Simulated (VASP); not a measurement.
# Cu2O (Pn-3m) in VASP: phonons with LDA

Aim: the phonons of Cu2O with LDA.

Program: VASP 6.6.1. These are calculated values, not measurements. Logs are shortened: lines on timing, memory, paths and dates and some standing lists are left out, and cuts for length are marked.

## 1. The crystal as given

The structure is cubic, space group Pn-3m (No. 224). Conventional cell: a = 4.177 Å, b = 4.177 Å, c = 4.177 Å, α = 90.00°, β = 90.00°, γ = 90.00°. Around Cu (site symmetry -3m) lie 2 O at 1.81 Å. O (site symmetry -43m) has 4 Cu at 1.81 Å as nearest neighbours.

## 2. Phonons, LDA

File POSCAR:

```
Cu2O
1.0
    4.1771908520      0.0000000000      0.0000000000
   -0.0000000000      4.1771908520     -0.0000000000
    0.0000000000     -0.0000000000      4.1771908520
  Cu              O
     4     2
Direct
     0.2500000000000000    0.2500000000000000    0.2500000000000000
     0.2500000000000000    0.7500000000000000    0.7500000000000000
     0.7500000000000000    0.7500000000000000    0.2500000000000000
     0.7500000000000000    0.2500000000000000    0.7500000000000000
     0.0000000000000000    0.0000000000000000    0.0000000000000000
     0.5000000000000000    0.5000000000000000    0.5000000000000000
```

File INCAR.step1:

```
SYSTEM = Cu2O
ALGO = Normal
EDIFF = 1E-8
EDIFFG = -0.002
ENCUT = 600
IBRION = 2
ISIF = 3
ISMEAR = -1
LASPH = .True.
LCHARG = .False.
LREAL = .False.
LWAVE = .False.
NELM = 80
NSW = 40
PREC = Accurate
SIGMA = 0.05
```

File INCAR.step2:

```
SYSTEM = Cu2O
ALGO = Normal
EDIFF = 1E-8
ENCUT = 600
IBRION = 8
ISIF = 2
ISMEAR = -1
LASPH = .True.
LCHARG = .False.
LEPSILON = .True.
LREAL = .False.
LWAVE = .False.
NELM = 80
NSW = 1
PREC = Accurate
SIGMA = 0.05
```

File KPOINTS:

```
k-points
0
Gamma
  8 8 8
  0 0 0
```

Potentials or basis: VASP PAW LDA potentials, release 64 (Cu, O).

Run with:

```
$ cat potpaw_LDA.64/Cu/POTCAR potpaw_LDA.64/O/POTCAR > POTCAR
$ cp INCAR.step1 INCAR
$ mpirun -np 1 vasp_std > vasp.out
$ cp CONTCAR POSCAR
$ cp INCAR.step2 INCAR
$ mpirun -np 1 vasp_std > vasp.out
```

OUTCAR:

```text
SYSTEM = Cu2O
   EDIFF = 1E-8
   ENCUT = 600
   IBRION = 8
   ISIF = 2
   ISMEAR = -1
   LASPH = .True.
   LEPSILON = .True.
   LREAL = .False.
   NELM = 80
   NSW = 1
   PREC = Accurate

 ion  position               nearest neighbor table
   1  0.250  0.250  0.250-   5 1.81   6 1.81
   2  0.250  0.750  0.750-   5 1.81   6 1.81
   3  0.750  0.750  0.250-   5 1.81   6 1.81
   4  0.750  0.250  0.750-   5 1.81   6 1.81
   5  0.000  0.000  0.000-   1 1.81   2 1.81   3 1.81   4 1.81
   6  0.500  0.500  0.500-   1 1.81   2 1.81   3 1.81   4 1.81

  LATTYP: Found a simple cubic cell.
 ALAT       =     4.1776552909

  Lattice vectors:

 A1 = (   4.1776552909,   0.0000000000,   0.0000000000)
 A2 = (   0.0000000000,   4.1776552909,   0.0000000000)
 A3 = (   0.0000000000,   0.0000000000,   4.1776552909)

Analysis of symmetry for initial positions (statically):
=====================================================================
 Subroutine PRICEL returns:
 Original cell was already a primitive cell.

 Routine SETGRP: Setting up the symmetry group for a
 simple cubic supercell.

 Subroutine GETGRP returns: Found 48 space group operations
 (whereof 24 operations were pure point group operations)
 out of a pool of 48 trial point group operations.

The static configuration has the point symmetry T_d .
 The point group associated with its full space group is O_h .

Analysis of symmetry for dynamics (positions and initial velocities):
=====================================================================
 Subroutine PRICEL returns:
 Original cell was already a primitive cell.

 Routine SETGRP: Setting up the symmetry group for a
 simple cubic supercell.

 Subroutine GETGRP returns: Found 48 space group operations
 (whereof 24 operations were pure point group operations)
 out of a pool of 48 trial point group operations.

The dynamic configuration has the point symmetry T_d .
 The point group associated with its full space group is O_h .

 Subroutine INISYM returns: Found 48 space group operations
 (whereof 24 operations are pure point group operations),
 and found     1 'primitive' translations

----------------------------------------------------------------------------------------

                                     Primitive cell

  volume of cell :      72.9118

  direct lattice vectors                    reciprocal lattice vectors
     4.177655291  0.000000000  0.000000000     0.239368720  0.000000000  0.000000000
     0.000000000  4.177655291  0.000000000     0.000000000  0.239368720  0.000000000
     0.000000000  0.000000000  4.177655291     0.000000000  0.000000000  0.239368720

  length of vectors
     4.177655291  4.177655291  4.177655291     0.239368720  0.239368720  0.239368720

  position of ions in fractional coordinates (direct lattice)
     0.250000000  0.250000000  0.250000000
     0.250000000  0.750000000  0.750000000
     0.750000000  0.750000000  0.250000000
     0.750000000  0.250000000  0.750000000
     0.000000000  0.000000000  0.000000000
     0.500000000  0.500000000  0.500000000

  ion indices of the primitive-cell ions
   primitive index   ion index
[... 1071 lines left out ...]
  ---------------------------------------------------
  free energy    TOTEN  =        -0.36089248 eV

  energy without entropy =       -0.36089248

------------------------ aborting loop because EDIFF is reached ----------------------------------------

 INTERNAL STRAIN TENSOR  FOR ION    5  DIRECTION 1   (eV/Angst):
 -----------------------------------------------------------------------------
     0.00291  0.00000  0.00000
    -0.00000 -0.00117 18.68605
     0.00000 18.68605 -0.00117

 MACROSCOPIC STATIC DIELECTRIC TENSOR (including local field effects in DFT)
 ------------------------------------------------------
          10.095356    -0.000000    -0.000000
           0.000000    10.095356    -0.000000
           0.000000     0.000000    10.095356
 ------------------------------------------------------

 PIEZOELECTRIC TENSOR (including local field effects)  for field in x, y, z        (e  Angst)
          XX          YY          ZZ          XY          YZ          ZX
  --------------------------------------------------------------------------------
  x     0.00000     0.00000     0.00000     0.00000     0.00000     0.00000
  y    -0.00000     0.00000    -0.00000     0.00000     0.00000    -0.00000
  z     0.00000     0.00000     0.00000     0.00000     0.00000     0.00000

 PIEZOELECTRIC TENSOR (including local field effects)  for field in x, y, z        (C/m^2)
          XX          YY          ZZ          XY          YZ          ZX
  --------------------------------------------------------------------------------
  x     0.00000     0.00000     0.00000     0.00000     0.00000     0.00000
  y    -0.00000     0.00000    -0.00000     0.00000     0.00000    -0.00000
  z     0.00000     0.00000     0.00000     0.00000     0.00000     0.00000

 BORN EFFECTIVE CHARGES (including local field effects) (in |e|, cummulative output)
 ---------------------------------------------------------------------------------
 ion    1
    1     0.86013     0.35986     0.35986
    2     0.35986     0.86013     0.35986
    3     0.35986     0.35986     0.86013
 ion    2
    1     0.86013    -0.35986    -0.35986
    2    -0.35986     0.86013     0.35986
    3    -0.35986     0.35986     0.86013
 ion    3
    1     0.86013     0.35986    -0.35986
    2     0.35986     0.86013    -0.35986
    3    -0.35986    -0.35986     0.86013
 ion    4
    1     0.86013    -0.35986     0.35986
    2    -0.35986     0.86013    -0.35986
    3     0.35986    -0.35986     0.86013
 ion    5
    1    -1.72026    -0.00000    -0.00000
    2    -0.00000    -1.72026    -0.00000
    3     0.00000    -0.00000    -1.72026
 ion    6
    1    -1.72026    -0.00000    -0.00000
    2     0.00000    -1.72026    -0.00000
    3     0.00000    -0.00000    -1.72026

 INTERNAL STRAIN TENSOR FOR ION    6 for displacements in x,y,z  (eV/Angst):
          X           Y           Z          XY          YZ          ZX
  --------------------------------------------------------------------------------
  x     0.00000     0.00000     0.00000     0.00000   -18.68605     0.00000
  y     0.00000     0.00000     0.00000     0.00000     0.00000   -18.68605
  z     0.00000     0.00000     0.00000   -18.68605     0.00000     0.00000

 SECOND DERIVATIVES (NOT SYMMETRIZED)
 ------------------------------------
               1X          1Y          1Z          2X          2Y          2Z          3X          3Y          3Z          4X          4Y          4Z          5X          5Y          5Z          6X          6Y          6Z
  1X   -11.138101   -9.504822   -9.504822   -0.447673    0.263813    0.263813    0.398620    0.746068   -0.263528    0.398620   -0.263528    0.746068    5.394267    4.379234    4.379234    5.394267    4.379234    4.379234
  1Y    -9.504822  -11.138101   -9.504822   -0.263528    0.398620    0.746068    0.746068    0.398620   -0.263528    0.263813   -0.447673    0.263813    4.379234    5.394267    4.379234    4.379234    5.394267    4.379234
  1Z    -9.504822   -9.504822  -11.138101   -0.263528    0.746068    0.398620    0.263813    0.263813   -0.447673    0.746068   -0.263528    0.398620    4.379234    4.379234    5.394267    4.379234    4.379234    5.394267
  2X    -0.447673   -0.263813   -0.263813  -11.138101    9.504822    9.504822    0.398620    0.263528   -0.746068    0.398620   -0.746068    0.263528    5.394267   -4.379234   -4.379234    5.394267   -4.379234   -4.379234
  2Y     0.263528    0.398620    0.746068    9.504822  -11.138101   -9.504822   -0.263813   -0.447673    0.263813   -0.746068    0.398620   -0.263528   -4.379234    5.394267    4.379234   -4.379234    5.394267    4.379234
  2Z     0.263528    0.746068    0.398620    9.504822   -9.504822  -11.138101   -0.746068   -0.263528    0.398620   -0.263813    0.263813   -0.447673   -4.379234    4.379234    5.394267   -4.379234    4.379234    5.394267
  3X     0.398620    0.746068    0.263528    0.398620   -0.263528   -0.746068  -11.138101   -9.504822    9.504822   -0.447673    0.263813   -0.263813    5.394267    4.379234   -4.379234    5.394267    4.379234   -4.379234
  3Y     0.746068    0.398620    0.263528    0.263813   -0.447673   -0.263813   -9.504822  -11.138101    9.504822   -0.263528    0.398620   -0.746068    4.379234    5.394267   -4.379234    4.379234    5.394267   -4.379234
  3Z    -0.263813   -0.263813   -0.447673   -0.746068    0.263528    0.398620    9.504822    9.504822  -11.138101    0.263528   -0.746068    0.398620   -4.379234   -4.379234    5.394267   -4.379234   -4.379234    5.394267
  4X     0.398620    0.263528    0.746068    0.398620   -0.746068   -0.263528   -0.447673   -0.263813    0.263813  -11.138101    9.504822   -9.504822    5.394267   -4.379234    4.379234    5.394267   -4.379234    4.379234
  4Y    -0.263813   -0.447673   -0.263813   -0.746068    0.398620    0.263528    0.263528    0.398620   -0.746068    9.504822  -11.138101    9.504822   -4.379234    5.394267   -4.379234   -4.379234    5.394267   -4.379234
  4Z     0.746068    0.263528    0.398620    0.263813   -0.263813   -0.447673   -0.263528   -0.746068    0.398620   -9.504822    9.504822  -11.138101    4.379234   -4.379234    5.394267    4.379234   -4.379234    5.394267
  5X     5.383701    4.380376    4.380376    5.383701   -4.380376   -4.380376    5.383701    4.380376   -4.380376    5.383701   -4.380376    4.380376  -20.135653    0.000000    0.000000   -1.399150   -0.000000    0.000000
  5Y     4.380376    5.383701    4.380376   -4.380376    5.383701    4.380376    4.380376    5.383701   -4.380376   -4.380376    5.383701   -4.380376   -0.000000  -20.135653    0.000000   -0.000000   -1.399150    0.000000
  5Z     4.380376    4.380376    5.383701   -4.380376    4.380376    5.383701   -4.380376   -4.380376    5.383701    4.380376   -4.380376    5.383701   -0.000000   -0.000000  -20.135653   -0.000000   -0.000000   -1.399150
  6X     5.383701    4.380376    4.380376    5.383701   -4.380376   -4.380376    5.383701    4.380376   -4.380376    5.383701   -4.380376    4.380376   -1.399150   -0.000000    0.000000  -20.135653    0.000000    0.000000
  6Y     4.380376    5.383701    4.380376   -4.380376    5.383701    4.380376    4.380376    5.383701   -4.380376   -4.380376    5.383701   -4.380376   -0.000000   -1.399150    0.000000   -0.000000  -20.135653    0.000000
  6Z     4.380376    4.380376    5.383701   -4.380376    4.380376    5.383701   -4.380376   -4.380376    5.383701    4.380376   -4.380376    5.383701   -0.000000   -0.000000   -1.399150   -0.000000   -0.000000  -20.135653

 Eigenvectors and eigenvalues of the dynamical matrix
 ----------------------------------------------------

   1 f  =   20.699033 THz   130.055861 2PiTHz  690.445425 cm-1    85.604284 meV
             X         Y         Z           dx          dy          dz
      1.044414  1.044414  1.044414    -0.157605   -0.136403   -0.135969
      1.044414  3.133241  3.133241    -0.152264    0.130194    0.130628
      3.133241  3.133241  1.044414    -0.157605   -0.136403    0.135969
      3.133241  1.044414  3.133241    -0.152264    0.130194   -0.130628
      0.000000  0.000000  0.000000     0.617022    0.012362   -0.000000
      2.088828  2.088828  2.088828     0.617022    0.012362   -0.000000
[... 145 lines left out ...]
  18 f/i=    0.011593 THz     0.072843 2PiTHz    0.386710 cm-1     0.047946 meV
             X         Y         Z           dx          dy          dz
      1.044414  1.044414  1.044414     0.270684    0.349404   -0.162719
      1.044414  3.133241  3.133241     0.270115    0.348574   -0.163548
      3.133241  3.133241  1.044414     0.271186    0.349906   -0.164619
      3.133241  1.044414  3.133241     0.269613    0.349076   -0.163790
      0.000000  0.000000  0.000000     0.136154    0.175852   -0.082412
      2.088828  2.088828  2.088828     0.136154    0.175852   -0.082412

--------------------------------------------------------------------------------------------------------

 MACROSCOPIC STATIC DIELECTRIC TENSOR IONIC CONTRIBUTION
 ------------------------------------------------------
           1.052214    -0.000000    -0.000000
          -0.000000     1.052214    -0.000000
          -0.000000    -0.000000     1.052214
 ------------------------------------------------------

 ELASTIC MODULI CONTR FROM IONIC RELAXATION (kBar)
 Direction    XX          YY          ZZ          XY          YZ          ZX
 --------------------------------------------------------------------------------
 XX          -0.0000      0.0000      0.0000      0.0000      0.0000      0.0000
 YY           0.0000     -0.0000      0.0000     -0.0000      0.0000     -0.0000
 ZZ           0.0000      0.0000     -0.0000      0.0000     -0.0000     -0.0000
 XY           0.0000     -0.0000      0.0000   -819.0097      0.0000     -0.0000
 YZ           0.0000      0.0000     -0.0000      0.0000   -819.0097      0.0000
 ZX           0.0000     -0.0000     -0.0000     -0.0000      0.0000   -819.0097
 --------------------------------------------------------------------------------

 PIEZOELECTRIC TENSOR IONIC CONTR  for field in x, y, z        (C/m^2)
          XX          YY          ZZ          XY          YZ          ZX
  --------------------------------------------------------------------------------
  x    -0.00000     0.00000     0.00000    -0.00000     0.00000     0.00000
  y    -0.00000     0.00000    -0.00000     0.00000    -0.00000     0.00000
  z     0.00000     0.00000    -0.00000     0.00000     0.00000    -0.00000
```

It took 18 min on 1 thread of Intel Xeon 6975P-C (Granite Rapids), shared host; peak memory 0.93 GiB.

What came out:

```yaml
Electronic_dielectric_tensor_diagonal: 10.10
Born_charges_mean_of_the_diagonal: Cu +0.86; O -1.72 e
Highest_phonon_frequency_at_Γ_LO-TO_splitting_left_out: 690 cm⁻¹
```

Phonon frequencies in cm⁻¹ (negative: imaginary):
```
              q point                                                   frequencies
(0.000, 0.000, 0.000)  0 0 0 64 64 64 83 83 151 151 151 381 564 564 564 690 690 690
```

Electronic dielectric tensor:
```
10.10  0.00  0.00
 0.00 10.10  0.00
 0.00  0.00 10.10
```

Born effective charge tensors (e):
atom 1, Cu
```
0.86 0.36 0.36
0.36 0.86 0.36
0.36 0.36 0.86
```
atom 2, Cu
```
 0.86 -0.36 -0.36
-0.36  0.86  0.36
-0.36  0.36  0.86
```
atom 3, Cu
```
 0.86  0.36 -0.36
 0.36  0.86 -0.36
-0.36 -0.36  0.86
```
atom 4, Cu
```
 0.86 -0.36  0.36
-0.36  0.86 -0.36
 0.36 -0.36  0.86
```
atom 5, O
```
-1.72  0.00  0.00
 0.00 -1.72  0.00
 0.00  0.00 -1.72
```
atom 6, O
```
-1.72  0.00  0.00
 0.00 -1.72  0.00
 0.00  0.00 -1.72
```

Caveat: the run has no spin polarisation.
